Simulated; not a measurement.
## Ga₃Pt₂ under pressure

Theory: DFT PBEsol, scalar-relativistic, plane waves, PAW. (420 eV cutoff, 12×12×8 k-mesh, Gaussian smearing of 0.10 eV, no spin polarisation)

The relaxed crystal:

```xyz
5
Lattice="4.2411 0.0000 0.0000 -2.1206 3.6729 0.0000 0.0000 0.0000 5.2233" Properties=species:S:1:pos:R:3 pbc="T T T"
Ga    0.0000    0.0000    0.0000
Ga    0.0000    2.4486    3.3587
Ga    2.1206    1.2243    1.8646
Pt    0.0000    2.4486    0.8510
Pt    2.1206    1.2243    4.3723
```

Cell and atoms are relaxed at each pressure within the symmetry of the start, at zero temperature, so transitions that lower the symmetry aren't seen. The k-mesh given is that at zero pressure and may differ at others. a, b and c are the lengths of the cell vectors above.

Spin–orbit coupling is left out, which can shift energies with elements as heavy as these.

```csv
P (GPa),V (Å³/atom),V/V0,a (Å),b (Å),c (Å)
-3,16.62,1.021,4.274,4.274,5.250
0,16.27,1.000,4.241,4.241,5.223
3,15.97,0.982,4.212,4.212,5.198
8,15.53,0.954,4.163,4.163,5.172
15,15.01,0.922,4.109,4.109,5.133
30,14.16,0.870,4.022,4.022,5.054
60,13.01,0.800,3.903,3.903,4.933
```

**Question.** What bulk modulus and pressure derivative fit these points?

**Answer.** A third-order Birch–Murnaghan fit gives B0 = 151 GPa and B0' = 5.1.

**Question.** Which cell vector or vectors give way most up to 60 GPa?

**Answer.** a and b: the changes are a -8.0 %, b -8.0 %, c -5.6 %.

Cost: 7 of the runs behind this (inputs of 5 atoms) took 92 s to 3.7 min of wall time each (median 1.9 min), on one thread of Arm Neoverse V1 or Arm Neoverse V2. For example: PBEsol cell relaxation, 3.7 min. Launch command: `dft run input.yaml --threads 1 --pin off --max-ram 2560MiB --backend cpu --events-out ev --progress --plain --runs-dir out`. The hosts were shared, and the program was a development build.
